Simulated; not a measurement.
# Electric field gradients in La2O3

The cell is a computed structure from the Materials Project (it need not be an observed phase).

Space group C2/m (No. 12); a = 14.7637, b = 3.7981, c = 9.2243 Å, β = 100.30°.

| site | Wyckoff | site symmetry | x | y | z |
| --- | --- | --- | --- | --- | --- |
| La1 | 4i | m | 0.3096 | 0.0000 | 0.8617 |
| La2 | 4i | m | 0.6345 | 0.0000 | 0.4925 |
| La4 | 4i | m | 0.0330 | 0.0000 | 0.8120 |
| O7 | 4i | m | 0.2003 | 0.0000 | 0.6273 |
| O8 | 4i | m | 0.1281 | 0.0000 | 0.2863 |
| O9 | 4i | m | 0.5258 | 0.0000 | 0.6566 |
| O10 | 4i | m | 0.1759 | 0.0000 | 0.9749 |
| O15 | 2b | 2/m | 0.5000 | 0.0000 | 0.0000 |

One atom of each set is listed; the run and its k-mesh use a cell of 15 atoms with edges of 7.62, 7.62, 9.22 Å.

The numbers come from a DFT calculation (PBE, plane waves and PAW (field gradients read without the response of the frozen cores, which leaves them typically 4 to 6 % off), scalar-relativistic, 420 eV cutoff, Γ-centred 6×6×3 k-points, Fermi–Dirac smearing 0.02 eV).

C_Q = eQV_zz/h, which is 24.18 MHz for Q = 1 b and V_zz = 10²¹ V/m²; η = (V_xx − V_yy)/V_zz. ν_Q = 3|C_Q|/[2I(2I − 1)].

¹³⁹La: I = 7/2, Q = 206.0 mb; 17O: I = 5/2, Q = -25.58 mb. Nuclear quadrupole moments: year-2017 set (Pyykkö).

```tsv
site	atoms	first shell	C_Q (MHz)	η	ν_Q (MHz)
La1	2	7 O at 2.39–2.87 Å	46.2	0.47	3.30
La2	2	7 O at 2.38–2.85 Å	22.8	0.55	1.63
La4	2	6 O at 2.36–2.67 Å	96.1	0.75	6.86
O7	2	3 La at 2.38–2.46 Å; also 2 La at 2.85–3.24 Å	-1.59	0.49	0.238
O8	2	5 La at 2.39–2.68 Å	1.29	0.36	0.194
O9	2	4 La at 2.37–2.52 Å	-0.401	0.12	0.060
O10	2	4 La at 2.36–2.41 Å	0.465	0.07	0.070
O15	1	6 La at 2.67–2.87 Å	0.788	0.87	0.118
```

At O7 V_zz stands upright on the plane through its three neighbours (within 1°). At O8 V_zz points along its shortest bond, to La (within 6°).

Without spin–orbit coupling (the program notes it for La) the gradients can shift by some per cent, and by up to a factor of two, as the program warns.

Timing: the run behind this (15 atoms in its input) took 38 s (wall time) on one thread of Intel Xeon Platinum 8488C (Sapphire Rapids), with a peak memory of 0.81 GiB. The command was `dft run input.yaml --threads 1 --pin off --max-ram 3072MiB --backend cpu --events-out ev --progress --plain --runs-dir out`. The host was shared, so the time is rough. The program was a development build.
